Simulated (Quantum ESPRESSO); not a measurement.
# ZrS2 in Quantum ESPRESSO: further runs

The runs below take ZrS2 through work function, with PBE.

Program: Quantum ESPRESSO 7.5. These are calculated values, not measurements. Logs are shortened: lines on timing, memory, paths and dates and some standing lists are left out, and cuts for length are marked.

## (1) The structure

The cell holds a slab with vacuum, 6 atoms: a = 3.630 Å, b = 3.630 Å, c = 23.766 Å, α = 90.00°, β = 90.00°, γ = 120.00°.

## (2) Work function, PBE

pw.in

```
&CONTROL
  calculation = 'scf'
  prefix = 'pwscf'
  outdir = './tmp'
  pseudo_dir = './pseudo'
  tprnfor = .true.
  disk_io = 'low'
/
&SYSTEM
  ibrav = 0
  celldm(1) = 8
  nat = 6
  ntyp = 2
  ecutwfc = 59
  nbnd = 33
  occupations = 'smearing'
  smearing = 'fd'
  degauss = 0.00367493
/
&ELECTRONS
  conv_thr = 6d-09
  electron_maxstep = 150
  mixing_beta = 0.3
  mixing_mode = 'local-TF'
/
ATOMIC_SPECIES
S     32.0600 16_S_6_1.8_1.9_pbe_n_v1.0.upf
Zr    91.2240 40_Zr_12_2.0_2.5_pbe_n_v1.0.upf
CELL_PARAMETERS alat
  0.8574630024087  -0.0000000000000   0.0000000000000
 -0.4287315012192   0.7425847428998   0.0000000000000
  0.0000000000000   0.0000000000000   5.6138188470564
ATOMIC_POSITIONS crystal
S      0.6666666667    0.3333333334    0.3155816549
Zr     0.0000000000    0.0000000000    0.3769231546
S      0.3333333333    0.6666666666    0.4382646543
S      0.6666666667    0.3333333334    0.5617353457
Zr     0.0000000000    0.0000000000    0.6230768454
S      0.3333333333    0.6666666666    0.6844183451
K_POINTS automatic
8 8 1 0 0 0
```

pp_density.in

```
&INPUTPP
  prefix = 'pwscf'
  outdir = './tmp'
  filplot = 'density.dat'
  plot_num = 0
/
&PLOT
  nfile = 1
  filepp(1) = 'density.dat'
  iflag = 3
  output_format = 6
  fileout = 'density.cube'
/
```

pp_potential.in

```
&INPUTPP
  prefix = 'pwscf'
  outdir = './tmp'
  filplot = 'potential.dat'
  plot_num = 11
/
&PLOT
  nfile = 1
  filepp(1) = 'potential.dat'
  iflag = 3
  output_format = 6
  fileout = 'potential.cube'
/
```

pp_elf.in

```
&INPUTPP
  prefix = 'pwscf'
  outdir = './tmp'
  filplot = 'elf.dat'
  plot_num = 8
/
&PLOT
  nfile = 1
  filepp(1) = 'elf.dat'
  iflag = 3
  output_format = 6
  fileout = 'elf.cube'
/
```

Potentials or basis: SPMS 1.0 PBE.

Command:

```
> OMP_NUM_THREADS=1 mpirun -n 2 pw.x -nk 2 -in pw.in > pw.out
> OMP_NUM_THREADS=1 mpirun -n 1 pp.x -in pp_density.in > pp_density.out
> OMP_NUM_THREADS=1 mpirun -n 1 pp.x -in pp_potential.in > pp_potential.out
> OMP_NUM_THREADS=1 mpirun -n 1 pp.x -in pp_elf.in > pp_elf.out
```

pw.out:

```text
This program is part of the open-source Quantum ESPRESSO suite
     for quantum simulation of materials; please cite
[... 13 lines left out ...]
     --------------------
     sticks:   dense  smooth     PW     G-vecs:    dense   smooth      PW
     Sum         757     757    211               111939   111939   17261

     Using Slab Decomposition

     bravais-lattice index     =            0
     lattice parameter (alat)  =       8.0000  a.u.
     unit-cell volume          =    1830.1630 (a.u.)^3
     number of atoms/cell      =            6
     number of atomic types    =            2
     number of electrons       =        48.00
     number of Kohn-Sham states=           33
     kinetic-energy cutoff     =      59.0000  Ry
     charge density cutoff     =     236.0000  Ry
     scf convergence threshold =      6.0E-09
     mixing beta               =       0.3000
     number of iterations used =            8  local-TF  mixing
     Exchange-correlation= PBE
                           (   1   4   3   4   0   0   0)

     celldm(1)=   8.000000  celldm(2)=   0.000000  celldm(3)=   0.000000
     celldm(4)=   0.000000  celldm(5)=   0.000000  celldm(6)=   0.000000

     crystal axes: (cart. coord. in units of alat)
               a(1) = (   0.857463  -0.000000   0.000000 )
               a(2) = (  -0.428732   0.742585   0.000000 )
               a(3) = (   0.000000   0.000000   5.613819 )

     reciprocal axes: (cart. coord. in units 2 pi/alat)
               b(1) = (  1.166231  0.673324 -0.000000 )
               b(2) = (  0.000000  1.346648 -0.000000 )
               b(3) = ( -0.000000 -0.000000  0.178132 )

     PseudoPot. # 1 for S  read from file:
     16_S_6_1.8_1.9_pbe_n_v1.0.upf
     Pseudo is Norm-conserving + core correction, Zval =  6.0
     Generated using ONCVPSP code by D. R. Hamann
     Using radial grid of 1148 points,  6 beta functions with:
                l(1) =   0
                l(2) =   0
                l(3) =   1
                l(4) =   1
                l(5) =   2
                l(6) =   2

     PseudoPot. # 2 for Zr read from file:
     40_Zr_12_2.0_2.5_pbe_n_v1.0.upf
     Pseudo is Norm-conserving + core correction, Zval = 12.0
     Generated using ONCVPSP code by D. R. Hamann
     Using radial grid of 1612 points,  6 beta functions with:
                l(1) =   0
                l(2) =   0
                l(3) =   1
                l(4) =   1
                l(5) =   2
                l(6) =   2

     atomic species   valence    mass     pseudopotential
     S                 6.00    32.06000     S ( 1.00)
     Zr               12.00    91.22400     Zr( 1.00)

     12 Sym. Ops., with inversion, found

   Cartesian axes

     site n.     atom                  positions (alat units)
         1        S      tau(   1) = (   0.4287315   0.2475282   1.7716182  )
         2        Zr     tau(   2) = (   0.0000000   0.0000000   2.1159783  )
         3        S      tau(   3) = (  -0.0000000   0.4950565   2.4603384  )
         4        S      tau(   4) = (   0.4287315   0.2475282   3.1534805  )
         5        Zr     tau(   5) = (   0.0000000   0.0000000   3.4978405  )
         6        S      tau(   6) = (  -0.0000000   0.4950565   3.8422006  )

     number of k points=    10  Fermi-Dirac smearing, width (Ry)=  0.0037
                       cart. coord. in units 2pi/alat
        k(    1) = (   0.0000000   0.0000000   0.0000000), wk =   0.0312500
        k(    2) = (   0.0000000   0.1683310   0.0000000), wk =   0.1875000
        k(    3) = (   0.0000000   0.3366619   0.0000000), wk =   0.1875000
        k(    4) = (   0.0000000   0.5049929   0.0000000), wk =   0.1875000
        k(    5) = (   0.0000000  -0.6733238   0.0000000), wk =   0.0937500
        k(    6) = (   0.1457789   0.2524964   0.0000000), wk =   0.1875000
        k(    7) = (   0.1457789   0.4208274   0.0000000), wk =   0.3750000
        k(    8) = (   0.1457789   0.5891583   0.0000000), wk =   0.3750000
        k(    9) = (   0.2915578   0.5049929   0.0000000), wk =   0.1875000
        k(   10) = (   0.2915578   0.6733238   0.0000000), wk =   0.1875000

     Dense  grid:   111939 G-vectors     FFT dimensions: (  36,  36, 225)

     Initial potential from superposition of free atoms

     starting charge      47.9951, renormalised to      48.0000

     negative rho (up, down):  6.490E-06 0.000E+00
     Starting wfcs are   36 randomized atomic wfcs

     Self-consistent Calculation

     iteration #  1     ecut=    59.00 Ry     beta= 0.30
     Davidson diagonalization with overlap
     ethr =  1.00E-02,  avg # of iterations =  3.5

     Threshold (ethr) on eigenvalues was too large:
     Diagonalizing with lowered threshold

     Davidson diagonalization with overlap
     ethr =  7.93E-04,  avg # of iterations =  1.5

     total energy              =    -292.72050552 Ry
     estimated scf accuracy    <       0.38589792 Ry

     iteration #  2     ecut=    59.00 Ry     beta= 0.30
     Davidson diagonalization with overlap
     ethr =  8.04E-04,  avg # of iterations =  1.0

     total energy              =    -292.63923777 Ry
     estimated scf accuracy    <       0.21109337 Ry

     iteration #  3     ecut=    59.00 Ry     beta= 0.30
     Davidson diagonalization with overlap
     ethr =  4.40E-04,  avg # of iterations =  2.3

     total energy              =    -292.67118445 Ry
     estimated scf accuracy    <       0.02119014 Ry

     iteration #  4     ecut=    59.00 Ry     beta= 0.30
     Davidson diagonalization with overlap
     ethr =  4.41E-05,  avg # of iterations =  4.3

     total energy              =    -292.66983167 Ry
     estimated scf accuracy    <       0.00948677 Ry

     iteration #  5     ecut=    59.00 Ry     beta= 0.30
     Davidson diagonalization with overlap
     ethr =  1.98E-05,  avg # of iterations =  3.1

     total energy              =    -292.67117256 Ry
     estimated scf accuracy    <       0.00244967 Ry

     iteration #  6     ecut=    59.00 Ry     beta= 0.30
     Davidson diagonalization with overlap
     ethr =  5.10E-06,  avg # of iterations =  5.0

     total energy              =    -292.67030942 Ry
     estimated scf accuracy    <       0.00828862 Ry

     iteration #  7     ecut=    59.00 Ry     beta= 0.30
     Davidson diagonalization with overlap
     ethr =  5.10E-06,  avg # of iterations =  2.6
[... 56 lines left out ...]
     iteration # 14     ecut=    59.00 Ry     beta= 0.30
     Davidson diagonalization with overlap
     ethr =  1.52E-09,  avg # of iterations =  2.1

     negative rho (up, down):  1.845E-05 0.000E+00

     total energy              =    -292.67119959 Ry
     estimated scf accuracy    <       0.00000046 Ry

     iteration # 15     ecut=    59.00 Ry     beta= 0.30
     Davidson diagonalization with overlap
     ethr =  9.52E-10,  avg # of iterations =  2.7

     negative rho (up, down):  4.420E-06 0.000E+00

     total energy              =    -292.67119963 Ry
     estimated scf accuracy    <       0.00000002 Ry

     iteration # 16     ecut=    59.00 Ry     beta= 0.30
     Davidson diagonalization with overlap
     ethr =  3.39E-11,  avg # of iterations =  4.4

     negative rho (up, down):  6.038E-06 0.000E+00

     total energy              =    -292.67119964 Ry
     estimated scf accuracy    <          9.2E-09 Ry

     iteration # 17     ecut=    59.00 Ry     beta= 0.30
     Davidson diagonalization with overlap
     ethr =  1.92E-11,  avg # of iterations =  2.2

     End of self-consistent calculation

          k = 0.0000 0.0000 0.0000 ( 14083 PWs)   bands (ev):

   -48.4984 -48.4984 -26.5883 -26.5879 -26.4221 -26.4221 -26.4221 -26.4221
   -12.2954 -12.1388 -11.1373 -10.9215  -3.8638  -3.2734  -2.3524  -2.3524
    -2.3298  -2.3298  -0.9972  -0.0600   0.2730   0.2730   0.3508   0.3508
     1.9825   1.9825   2.0021   2.0021   2.8068   3.0411   5.4453   5.4454
     5.6576

          k = 0.0000 0.1683 0.0000 ( 14081 PWs)   bands (ev):

   -48.4952 -48.4952 -26.5787 -26.5784 -26.4660 -26.4660 -26.4315 -26.4315
   -12.1318 -11.9772 -11.1484 -10.9538  -3.6695  -3.1175  -2.7115  -2.5352
    -2.2655  -2.2322  -0.6890  -0.6568  -0.4770  -0.1373  -0.0406   0.1101
     2.0399   2.0631   2.4861   2.4989   3.0130   3.3032   4.9656   5.0563
     5.3517

          k = 0.0000 0.3367 0.0000 ( 14029 PWs)   bands (ev):

   -48.4874 -48.4874 -26.5725 -26.5724 -26.5532 -26.5529 -26.4540 -26.4540
   -11.7276 -11.5847 -11.1570 -11.0155  -3.3911  -3.0095  -2.8612  -2.5943
    -2.1267  -2.1012  -2.0677  -1.8672  -0.6135  -0.5010  -0.3541  -0.0313
     1.7545   1.8047   3.1818   3.2166   3.4564   3.6998   4.8986   5.2309
     5.3883

          k = 0.0000 0.5050 0.0000 ( 13986 PWs)   bands (ev):

   -48.4796 -48.4796 -26.6726 -26.6725 -26.5312 -26.5310 -26.4764 -26.4764
   -11.4229 -11.3272 -11.0019 -10.9086  -3.7344  -3.5935  -2.9762  -2.6124
    -2.1511  -2.1441  -2.0621  -1.7988  -0.9768  -0.7249  -0.5911  -0.4809
     1.4507   1.5472   3.6177   3.6519   3.8870   4.0074   5.6679   5.8508
     5.9264

          k = 0.0000-0.6733 0.0000 ( 13966 PWs)   bands (ev):

   -48.4764 -48.4764 -26.7139 -26.7139 -26.5215 -26.5213 -26.4857 -26.4856
   -11.3819 -11.3265 -10.8141 -10.7526  -4.0947  -4.0337  -2.7376  -2.4106
    -2.1959  -2.1071  -2.0500  -1.9499  -1.1739  -0.6987  -0.6197  -0.5501
     1.3326   1.4390   3.7985   3.8040   4.1400   4.1452   5.8185   6.1001
     6.2972

          k = 0.1458 0.2525 0.0000 ( 14027 PWs)   bands (ev):

   -48.4897 -48.4897 -26.5624 -26.5621 -26.5350 -26.5350 -26.4523 -26.4523
   -11.8426 -11.6942 -11.1632 -11.0064  -3.3816  -2.9576  -2.9170  -2.6064
    -2.2468  -2.2315  -1.4738  -1.3701  -0.8071  -0.7700  -0.2452   0.0666
     2.3344   2.4020   2.4885   2.5647   3.4930   3.7172   4.9150   5.1207
     5.1776

          k = 0.1458 0.4208 0.0000 ( 13995 PWs)   bands (ev):

   -48.4819 -48.4819 -26.6271 -26.6271 -26.5391 -26.5389 -26.4854 -26.4854
   -11.4396 -11.3129 -11.1338 -11.0361  -3.3510  -3.1057  -2.9865  -2.7546
    -2.4411  -2.0956  -1.9522  -1.7490  -1.2591  -1.1329  -0.5361  -0.3147
     2.0453   2.1645   2.9991   3.1473   3.9621   4.0043   4.9940   5.1872
     5.6698

          k = 0.1458 0.5892 0.0000 ( 13990 PWs)   bands (ev):

   -48.4764 -48.4764 -26.6904 -26.6904 -26.5222 -26.5221 -26.5096 -26.5096
   -11.3103 -11.2469 -10.8998 -10.8387  -3.8201  -3.7555  -2.9400  -2.7100
    -2.1351  -2.0176  -1.9090  -1.7851  -1.3329  -1.1785  -1.0230  -0.6942
     1.8379   1.9793   3.5586   3.6336   3.9873   4.0025   5.4240   5.5344
     6.4326

          k = 0.2916 0.5050 0.0000 ( 13978 PWs)   bands (ev):

   -48.4764 -48.4764 -26.6574 -26.6574 -26.5453 -26.5453 -26.5206 -26.5205
   -11.1770 -11.0807 -11.0468 -11.0116  -3.3591  -3.3358  -3.1108  -2.8893
    -2.2685  -2.0801  -1.9055  -1.8038  -1.7871  -1.5617  -0.8488  -0.8176
     2.5622   2.5901   2.9641   3.2106   3.9287   3.9528   5.0855   5.2377
     6.3799

          k = 0.2916 0.6733 0.0000 ( 13982 PWs)   bands (ev):

   -48.4741 -48.4741 -26.6590 -26.6589 -26.5787 -26.5787 -26.5153 -26.5152
   -11.1224 -11.0898 -10.9282 -10.9101  -3.4074  -3.3991  -3.0409  -2.9625
    -2.4628  -2.3606  -1.7447  -1.7051  -1.6836  -1.5767  -1.1279  -1.0973
     2.5387   2.6072   3.4704   3.5713   3.6123   3.6822   5.3600   5.5225
     5.9922

     the Fermi energy is     0.8299 ev

!    total energy              =    -292.67119963 Ry
     estimated scf accuracy    <          4.1E-09 Ry
     smearing contrib. (-TS)   =      -0.00000045 Ry
     internal energy E=F+TS    =    -292.67119918 Ry

     The total energy is F=E-TS. E is the sum of the following terms:
     one-electron contribution =   -1652.23938889 Ry
     hartree contribution      =     831.22103500 Ry
     xc contribution           =     -65.60132343 Ry
     ewald contribution        =     593.94847815 Ry

     convergence has been achieved in  17 iterations

     Forces acting on atoms (cartesian axes, Ry/au):

     atom    1 type  1   force =     0.00000000    0.00000000   -0.00883089
     atom    2 type  2   force =     0.00000000   -0.00000000   -0.00158811
     atom    3 type  1   force =     0.00000000    0.00000000    0.00497228
     atom    4 type  1   force =     0.00000000    0.00000000   -0.00497228
     atom    5 type  2   force =    -0.00000000    0.00000000    0.00158811
     atom    6 type  1   force =     0.00000000   -0.00000000    0.00883089

     Total force =     0.014507     Total SCF correction =     0.000199

=------------------------------------------------------------------------------=
   JOB DONE.
=------------------------------------------------------------------------------=
```

Run time: 74 s. Hardware: 2 MPI ranks of Intel Xeon 6975P-C (Granite Rapids), shared host; peak memory 0.48 GiB.

What came out:

- Free energy: -3981.9945 eV
- Largest force: 0.227 eV/Å
- Band gap on the k mesh: 0.98 eV, indirect (least direct gap 1.63 eV)
- Ionisation potential of the upper face: 6.35 eV
- Electron affinity of the upper face: 5.37 eV

Forces on the atoms (eV/Å):
```
S    0.000  0.000 -0.227
Zr   0.000  0.000 -0.041
S    0.000  0.000  0.128
S    0.000  0.000 -0.128
Zr   0.000  0.000  0.041
S    0.000  0.000  0.227
```

Caveat: ionisation potential and electron affinity come from Kohn-Sham levels, which understate the gap.

(Part 1 of 2 ends here.)
